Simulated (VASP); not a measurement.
# LaGaO3 (Pm-3m) in VASP: equation of state, part 2 of 2

VASP 6.6.1. The steps go on from the part before.

## (3) Equation of state, PBE, 11.51 Å³/atom (volume scaled by 0.96)

Contents of INCAR:

```
SYSTEM = LaGaO3
  PREC = Accurate
  ENCUT = 520
  EDIFF = 1E-7
  ISMEAR = -1
  SIGMA = 0.05
  LREAL = .False.
  LASPH = .True.
  NELM = 60
  ALGO = Normal
  ISIF = 2
  LWAVE = .False.
  LCHARG = .False.
  GGA = PE
  NBANDS = 29
```

Contents of KPOINTS:

```
Automatic mesh
0
Gamma
  7 7 7
  0 0 0
```

Contents of POSCAR:

```
LaGaO3
1.0
    3.8605649758      0.0000000000      0.0000000000
    0.0000000000      3.8605649758      0.0000000000
    0.0000000000      0.0000000000      3.8605649758
La Ga O
1 1 3
Direct
    0.5000000000      0.5000000000      0.5000000000
    0.0000000000      0.0000000000      0.0000000000
    0.5000000000      0.0000000000      0.0000000000
    0.0000000000      0.0000000000      0.5000000000
    0.0000000000      0.5000000000      0.0000000000
```

Potentials or basis: VASP PAW PBE potentials, release 64 (La, Ga_d, O).

The run is started by

```bash
cat potpaw_PBE.64/La/POTCAR potpaw_PBE.64/Ga_d/POTCAR potpaw_PBE.64/O/POTCAR > POTCAR
mpirun -np 1 vasp_std > vasp.out
```

OUTCAR:

```text
SYSTEM = LaGaO3
   PREC = Accurate
   ENCUT = 520
   EDIFF = 1E-7
   ISMEAR = -1
   LREAL = .False.
   LASPH = .True.
   NELM = 60
   ISIF = 2
   GGA = PE

 ion  position               nearest neighbor table
   1  0.500  0.500  0.500-   3 2.73   4 2.73   5 2.73   3 2.73   5 2.73   3 2.73   4 2.73   3 2.73
                             4 2.73   5 2.73   5 2.73   4 2.73
   2  0.000  0.000  0.000-   3 1.93   4 1.93   5 1.93   4 1.93   5 1.93   3 1.93
[... 840 lines left out ...]
  --------------------------------------------------------------------------------------
  -------------------------------------------------------------------------------------
  Total        2.9726720      2.9726720      2.9726720     -0.0000000     -0.0000000      0.0000000
  in kB       82.7761037     82.7761037     82.7761037     -0.0000000     -0.0000000      0.0000000
  external PRESSURE =      82.7761037 kB  Pullay stress =       0.0000000 kB

 VOLUME and BASIS-vectors are now :
 -----------------------------------------------------------------------------
  energy-cutoff  :      520.00
  volume of cell :       57.54
      direct lattice vectors                 reciprocal lattice vectors
     3.860564976  0.000000000  0.000000000     0.259029444  0.000000000  0.000000000
     0.000000000  3.860564976  0.000000000     0.000000000  0.259029444  0.000000000
     0.000000000  0.000000000  3.860564976     0.000000000  0.000000000  0.259029444

 POSITION                                       TOTAL-FORCE (eV/Angst)
 -----------------------------------------------------------------------------------
      1.93028      1.93028      1.93028         0.000000      0.000000      0.000000
      0.00000      0.00000      0.00000         0.000000      0.000000      0.000000
      1.93028      0.00000      0.00000         0.000000      0.000000      0.000000
      0.00000      0.00000      1.93028         0.000000      0.000000      0.000000
      0.00000      1.93028      0.00000         0.000000      0.000000      0.000000
 -----------------------------------------------------------------------------------
    total drift:                                0.000000     -0.000000      0.000000

  FREE ENERGIE OF THE ION-ELECTRON SYSTEM (eV)
  ---------------------------------------------------
  free  energy   TOTEN  =       -35.6343199757 eV

  energy  without entropy=      -35.6343199756  energy(sigma->0) =      -35.63431998
```

OSZICAR:

```text
N       E                     dE             d eps       ncg     rms          rms(c)
DAV:   1     0.398460607471E+03    0.39846E+03   -0.18940E+04  1389   0.256E+03
DAV:   2     0.484859816432E+02   -0.34997E+03   -0.30982E+03  1273   0.427E+02
DAV:   3    -0.346530062903E+02   -0.83139E+02   -0.76421E+02  1628   0.193E+02
DAV:   4    -0.399158852551E+02   -0.52629E+01   -0.52511E+01  1926   0.501E+01
DAV:   5    -0.401270251557E+02   -0.21114E+00   -0.21105E+00  1882   0.786E+00    0.127E+01
DAV:   6    -0.356073531242E+02    0.45197E+01   -0.29632E+01  2024   0.487E+01    0.455E+00
DAV:   7    -0.356527526517E+02   -0.45400E-01   -0.18111E+00  1771   0.101E+01    0.244E+00
DAV:   8    -0.356414561915E+02    0.11296E-01   -0.23961E-01  1936   0.396E+00    0.622E-01
DAV:   9    -0.356340269846E+02    0.74292E-02   -0.72410E-02  2054   0.266E+00    0.138E-01
DAV:  10    -0.356342713792E+02   -0.24439E-03   -0.68468E-03  1960   0.673E-01    0.614E-02
DAV:  11    -0.356343126305E+02   -0.41251E-04   -0.63478E-04  2096   0.275E-01    0.951E-03
DAV:  12    -0.356343232292E+02   -0.10599E-04   -0.89246E-05  1992   0.117E-01    0.141E-02
DAV:  13    -0.356343211071E+02    0.21221E-05   -0.11507E-05  1936   0.261E-02    0.721E-03
DAV:  14    -0.356343199188E+02    0.11883E-05   -0.63281E-06  1856   0.170E-02    0.687E-04
DAV:  15    -0.356343199757E+02   -0.56823E-07   -0.32661E-07  1395   0.421E-03
   1 F= -.35634320E+02 E0= -.35634320E+02  d E =-.806170E-10
```

It took 38 s on 1 thread of Intel Xeon Platinum 8488C (Sapphire Rapids), shared host; peak memory 0.2 GiB.

What came out:

```yaml
Free_energy: -35.6343 eV
Pressure: 8.3 GPa
Band_gap_on_the_k_mesh: 3.46 eV, indirect (least direct gap 3.67 eV)
```

Caveat: spin-orbit coupling is left out, which moves the levels of the heavy elements; an odd mesh through Γ misses points on the zone boundary, where band edges often lie.

## (4) Equation of state, PBE, 11.75 Å³/atom (volume scaled by 0.98)

Contents of INCAR:

```
SYSTEM = LaGaO3
  PREC = Accurate
  ENCUT = 520
  EDIFF = 1E-7
  ISMEAR = -1
  SIGMA = 0.05
  LREAL = .FALSE.
  LASPH = .TRUE.
  NELM = 80
  ALGO = Normal
  ISIF = 2
  LWAVE = .FALSE.
  LCHARG = .FALSE.
  GGA = PE
  NBANDS = 29
```

Contents of KPOINTS:

```
Automatic mesh
0
G
  7 7 7
  0 0 0
```

POSCAR, as its differences from that of step 3:

```diff
@@ -2,5 +2,5 @@
 1.0
-    3.8605649758      0.0000000000      0.0000000000
-    0.0000000000      3.8605649758      0.0000000000
-    0.0000000000      0.0000000000      3.8605649758
+    3.8871904032      0.0000000000      0.0000000000
+    0.0000000000      3.8871904032      0.0000000000
+    0.0000000000      0.0000000000      3.8871904032
 La Ga O
```

The run is started by

```bash
cat potpaw_PBE.64/La/POTCAR potpaw_PBE.64/Ga_d/POTCAR potpaw_PBE.64/O/POTCAR > POTCAR
mpirun -np 1 vasp_std > vasp.out
```

It took 39 s on 1 thread of Intel Xeon Platinum 8488C (Sapphire Rapids), shared host; peak memory 0.2 GiB.

It converged, with:

```yaml
Free_energy: -35.6819 eV
Pressure: 4.1 GPa
Band_gap_on_the_k_mesh: 3.44 eV, indirect (least direct gap 3.64 eV)
```

Caveat: spin-orbit coupling is left out, which moves the levels of the heavy elements; an odd mesh through Γ misses points on the zone boundary, where band edges often lie.

## (5) Equation of state, PBE, 12.23 Å³/atom (volume scaled by 1.02)

Contents of INCAR:

```
SYSTEM = LaGaO3
ALGO = Normal
EDIFF = 1E-7
ENCUT = 520
GGA = PE
ISIF = 2
ISMEAR = -1
LASPH = .TRUE.
LCHARG = .FALSE.
LREAL = .FALSE.
LWAVE = .FALSE.
NBANDS = 29
NELM = 100
PREC = Accurate
SIGMA = 0.05
```

Contents of KPOINTS:

```
k-points
0
G
  7 7 7
  0 0 0
```

POSCAR, as its differences from that of step 4:

```diff
@@ -2,5 +2,5 @@
 1.0
-    3.8871904032      0.0000000000      0.0000000000
-    0.0000000000      3.8871904032      0.0000000000
-    0.0000000000      0.0000000000      3.8871904032
+    3.9393736825      0.0000000000      0.0000000000
+    0.0000000000      3.9393736825      0.0000000000
+    0.0000000000      0.0000000000      3.9393736825
 La Ga O
```

The run is started by

```bash
cat potpaw_PBE.64/La/POTCAR potpaw_PBE.64/Ga_d/POTCAR potpaw_PBE.64/O/POTCAR > POTCAR
mpirun -np 1 vasp_std > vasp.out
```

It took 40 s on 1 thread of Intel Xeon Platinum 8488C (Sapphire Rapids), shared host; peak memory 0.2 GiB.

Results (log left out):

```yaml
Free_energy: -35.6912 eV
Pressure: -3.0 GPa
Band_gap_on_the_k_mesh: 3.32 eV, indirect (least direct gap 3.52 eV)
```

Caveat: spin-orbit coupling is left out, which moves the levels of the heavy elements; an odd mesh through Γ misses points on the zone boundary, where band edges often lie.

## (6) Equation of state, PBE, 12.47 Å³/atom (volume scaled by 1.04)

Contents of INCAR:

```
SYSTEM = LaGaO3
PREC = Accurate ; ENCUT = 520
EDIFF = 1E-7 ; ISMEAR = -1
SIGMA = 0.05 ; LREAL = .FALSE.
LASPH = .TRUE. ; NELM = 80
ALGO = Normal ; ISIF = 2
LWAVE = .FALSE. ; LCHARG = .FALSE.
GGA = PE ; NBANDS = 29
```

Contents of KPOINTS:

```
regular mesh
0
G
  7 7 7
  0 0 0
```

POSCAR, as its differences from that of step 5:

```diff
@@ -2,5 +2,5 @@
 1.0
-    3.9393736825      0.0000000000      0.0000000000
-    0.0000000000      3.9393736825      0.0000000000
-    0.0000000000      0.0000000000      3.9393736825
+    3.9649547478      0.0000000000      0.0000000000
+    0.0000000000      3.9649547478      0.0000000000
+    0.0000000000      0.0000000000      3.9649547478
 La Ga O
```

Potentials or basis: VASP PAW PBE potentials, release 64 (La, Ga_d, O).

The run is started by

```bash
cat potpaw_PBE.64/La/POTCAR potpaw_PBE.64/Ga_d/POTCAR potpaw_PBE.64/O/POTCAR > POTCAR
mpirun -np 1 vasp_std > vasp.out
```

Run time: 43 s. Hardware: 1 thread of Intel Xeon Platinum 8488C (Sapphire Rapids), shared host; peak memory 0.2 GiB.

Results (log left out):

| Property | Result |
| --- | --- |
| Free energy | -35.6587 eV |
| Pressure | -6.0 GPa |
| Band gap on the k mesh | 3.08 eV, indirect (least direct gap 3.29 eV) |

Caveat: spin-orbit coupling is left out, which moves the levels of the heavy elements; an odd mesh through Γ misses points on the zone boundary, where band edges often lie.

## (7) Equation of state, PBE, 12.71 Å³/atom (volume scaled by 1.06)

Contents of INCAR:

```
PREC     = Accurate       # precision mode
ENCUT    = 520            # plane-wave cutoff, eV
EDIFF    = 1E-7           # SCF threshold, eV
ISMEAR   = -1             # smearing method
SIGMA    = 0.05           # smearing width, eV
LREAL    = False          # projectors in reciprocal space
LASPH    = True           # aspherical terms in the spheres
NELM     = 60             # most SCF steps
ALGO     = Normal         # electronic algorithm
ISIF     = 2              # what is computed and relaxed
LWAVE    = False          # write WAVECAR
LCHARG   = False          # write CHGCAR
GGA      = PE             # functional
NBANDS   = 29             # bands
```

Contents of KPOINTS:

```
Automatic mesh
0
Gamma
  7 7 7
```

POSCAR, as its differences from that of step 6:

```diff
@@ -2,5 +2,5 @@
 1.0
-    3.9649547478      0.0000000000      0.0000000000
-    0.0000000000      3.9649547478      0.0000000000
-    0.0000000000      0.0000000000      3.9649547478
+    3.9902099176      0.0000000000      0.0000000000
+    0.0000000000      3.9902099176      0.0000000000
+    0.0000000000      0.0000000000      3.9902099176
 La Ga O
```

The run is started by

```bash
cat potpaw_PBE.64/La/POTCAR potpaw_PBE.64/Ga_d/POTCAR potpaw_PBE.64/O/POTCAR > POTCAR
mpirun -np 1 vasp_std > vasp.out
```

It took 42 s on 1 thread of Intel Xeon Platinum 8488C (Sapphire Rapids), shared host; peak memory 0.2 GiB.

Results (log left out):

```yaml
Free_energy: -35.6049 eV
Pressure: -8.7 GPa
Band_gap_on_the_k_mesh: 2.86 eV, indirect (least direct gap 3.08 eV)
```

Caveat: spin-orbit coupling is left out, which moves the levels of the heavy elements; an odd mesh through Γ misses points on the zone boundary, where band edges often lie.

## (8) Equation of state, PBE

This step only gathers the single runs of the series.

What came out:

| Property | Result |
| --- | --- |
| Equilibrium volume | 12.03 Å³/atom |
| Bulk modulus | 175 GPa |
| Pressure derivative of the bulk modulus | 4.4 |

Energy against volume, from the lowest point:
```tsv
volume (Å³/atom)	energy (meV/atom)
11.268	29.18
11.508	13.09
11.747	3.58
11.987	0.00
12.227	1.72
12.467	8.22
12.706	18.98
```
